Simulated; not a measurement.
HRh under changes of volume

One of the cells (8.151 Å³/atom); the others are scaled copies at fixed shape and fractional positions:

```
Rh H
1.0
     0.00000    2.01248    2.01248
     2.01248    0.00000    2.01248
     2.01248    2.01248    0.00000
Rh H
1 1
Cartesian
  0.0000 0.0000 0.0000
  2.0125 2.0125 2.0125
```

The cell comes from a database or a generator and needn't be the stable form of this composition.

* Program: an electronic-structure code
* Functional: PBE
* Potentials or basis: all-electron LAPW, scalar-relativistic
* Cutoff: 306 eV (chosen from the basis error)
* Basis error allowed: 0.0005 eV/atom
* k mesh: 11 × 11 × 11
* Occupations: fermi-dirac, width 0.05 eV
* Spin: no spin polarisation

```tsv
volume (Å³/atom)	energy over the lowest point (meV/atom)	pressure (GPa)
7.662	31.72	19.7
7.825	15.18	13.2
7.988	4.83	7.5
8.151	0.00	2.4
8.314	0.09	-2.2
8.477	4.56	-6.3
8.640	?	?
```

**Question.** What does the run at 8.640 Å³/atom give?

**Answer.** Energy over the lowest point 12.94 meV/atom; pressure -9.9 GPa.

Worked out: A Birch-Murnaghan fit of order 3 (a polynomial in V^(-2/3)) to the other rows has its minimum at 8.23 Å³/atom with B0 = V·E''(V) = 231 GPa and B' = 4.8. It gives 12.94 meV/atom at 8.640 Å³/atom, against the run's 12.94, and -dE/dV = -10.0 GPa, against -9.9.

Energies are extrapolated to zero smearing.

The runs don't all hold the same shells in valence.

Time and hardware: 7 timed runs behind this (PBE single point; inputs of 2 atoms) needed 3.6 to 6.1 s of wall time each (median 3.8 s), on one thread of Intel Xeon 6975P-C (Granite Rapids). Launch command: `dft run input.yaml --threads 1 --pin off --max-ram 3072MiB --backend cpu --events-out ev --progress --plain --runs-dir out`. The hosts were shared with other jobs. The program was a development build.
